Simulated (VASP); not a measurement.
The system is YN.

```xyz
4
Lattice="4.0399 0.0000 0.0000 -2.0199 3.4986 0.0000 0.0000 0.0000 4.9298" Properties=species:S:1:pos:R:3 pbc="T T T"
Y     2.0199    1.1662    1.2325
Y     0.0000    2.3324    3.6974
N     2.0199    1.1662    3.6974
N     0.0000    2.3324    1.2325
```

The cell comes from a database or a generator and needn't be the stable form of this composition.

- Program: VASP 6.6.1
- Task: single point
- Functional: PBE
- Potentials or basis: VASP PAW PBE potentials, release 64 (Y_sv, N)
- Cutoff: 520 eV
- k mesh: 8 × 8 × 6
- Occupations: fermi-dirac, width 0.05 eV
- Spin: no spin polarisation

On this cell: pressure -1.3 GPa; largest force under 0.003 eV/Å; band gap on the k mesh 0.85 eV, indirect (least direct gap 1.18 eV).

The same run follows on a disturbed copy (atoms moved at random, drawn with an rms of 0.05 Å):

```
CELL_PARAMETERS angstrom
4.03987 0.00000 0.00000
-2.01994 3.49863 0.00000
0.00000 0.00000 4.92983
ATOMIC_POSITIONS crystal
Y 0.67397 0.32928 0.25014
Y 0.33394 0.66087 0.74652
N 0.66808 0.33122 0.75001
N 0.33573 0.66765 0.24303
```

Question: What does the disturbed cell give?

Answer: The energy moves by +2.7 meV/atom; pressure -1.2 GPa; largest force 0.371 eV/Å; band gap on the k mesh 0.85 eV, indirect (least direct gap 1.17 eV).

Forces in eV/Å, atoms in the order of the input:
```
Y   -0.276  0.090 -0.231
Y    0.026  0.134  0.223
N    0.076 -0.078 -0.159
N    0.175 -0.146  0.167
```

Stress tensor (GPa, compression positive):
```
-1.23  0.46  0.00
 0.46 -1.23  0.00
 0.00  0.00 -1.30
```

A k mesh can miss the band edges.

Timing: of two timed runs behind this (PBE single point; inputs of 4 atoms), the shorter needed 42 s of wall time and the longer 3 min, on one MPI rank of AMD EPYC 9R45 (Zen 5). Launch command: `mpirun -np 1 vasp_std > vasp.out`. The hosts were shared, so the times are rough.
